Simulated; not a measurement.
**Bands of RbH**

```xyz
2
Lattice="0.0000 3.0041 3.0041 3.0041 0.0000 3.0041 3.0041 3.0041 0.0000" Properties=species:S:1:pos:R:3 pbc="T T T"
Rb    3.0041    3.0041    3.0041
H     0.0000    0.0000    0.0000
```

Atom numbers follow the list: Rb1, H2.

The cell is the one relaxed in the Materials Project (mp-24721), not relaxed further here; entries there can be hypothetical.

Computed with DFT, r2SCAN, all-electron LAPW, scalar-relativistic.

Sampling and basis: a Γ-centred 8×8×8 k mesh, Fermi–Dirac smearing of 0.03 eV, basis error target 0.25 meV/atom, no spin polarisation.

Points in fractions of the reciprocal vectors of this cell: Γ (0, 0, 0), X (0.5, 0, 0.5), U (0.625, 0.25, 0.625), K (0.375, 0.375, 0.75), L (0.5, 0.5, 0.5), W (0.5, 0.25, 0.75). The path joins them by straight lines in the order Γ–X–U–K–Γ–L–W–X; legs that retrace an earlier one aren't tabulated. Energies are in eV from the top of the valence band.

(1) List the levels at L between -14 and 6.5 eV.

(2) List the levels at X between -14 and 6.5 eV.

(3) List the levels at K between -14 and 6.5 eV.

(4) What is the band gap?

Answers

(1) -10.86, -10.41 (×2), 0.00, 3.32.

(2) -10.79, -10.52 (×2), -0.74, 4.97, 5.85.

(3) -10.71, -10.63, -10.48, -0.44, 4.85, 5.59.

(4) 3.32 eV, direct at L (0.5, 0.5, 0.5).

Time and hardware: the run behind this (2 atoms in its input) took 11 s on one thread (processor not recorded). The program was a development build.
